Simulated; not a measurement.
LaI2:

```
La I
1.0
    -1.96100    1.96100    6.98500
     1.96100   -1.96100    6.98500
     1.96100    1.96100   -6.98500
La I
1 2
Direct
  0.00000 0.00000 0.00000
  0.63500 0.63500 0.00000
  0.36500 0.36500 0.00000
```

```yaml
Program: an electronic-structure code
Task: relaxation of cell and atoms
Functional: LDA
Potentials_or_basis: built-in PAW
Cutoff: "420 eV (not typed: the program's choice for these potentials)"
k_mesh: 10 × 10 × 10
Occupations: fermi-dirac, width 0.05 eV
Spin: no spin polarisation
Hubbard_terms: La f U = 3 eV
```

At the start: volume 35.81 Å³/atom.

Q: How do energy, volume and symmetry change on relaxing?

A: It ends after 6 steps and the volume is 33.92 Å³/atom (-5.3 %); space group I4/mmm (No. 139, to 0.05 Å).

The path:
```csv
step,energy change (eV),largest force (eV/Å),volume (Å³)
1,0.0000,0.2014,107.44
2,-0.0318,0.1342,102.17
3,-0.0351,0.0364,101.86
4,-0.0356,0.0048,101.98
5,-0.0357,0.0020,101.76
6,-0.0348,0.0020,101.76
```

Final structure:
```xyz
3
Lattice="-1.9277 1.9277 6.8455 1.9277 -1.9277 6.8455 1.9277 1.9277 -6.8455" Properties=species:S:1:pos:R:3 pbc="T T T"
La    0.0000    0.0000    0.0000
I     0.0000    0.0000    8.7082
I     0.0000    0.0000    4.9829
```

Caveat: the magnetic or orbital state may not be the lowest; the plane-wave basis is chosen anew once the cell has moved, so the energies of steps on either side of that aren't comparable; an odd number of electrons without spin polarisation forces a metal; a magnetic or distorted state may lie lower; U without spin polarisation on a metal has little footing; the PAW data sets come from PBE, with cores solved anew for the run's functional, which leaves a small shift of forces and pressure.

Time and hardware: the LDA+U cell relaxation behind this (3 atoms in its input) took 83 s of wall time on 2 threads of Arm Neoverse V1, with a peak memory of 0.8 GiB. Command: `dft run input.yaml --threads 2 --pin off --max-ram 5632MiB --backend cpu --events-out ev --progress --plain --runs-dir out`. The host was shared, and the program was a development build.
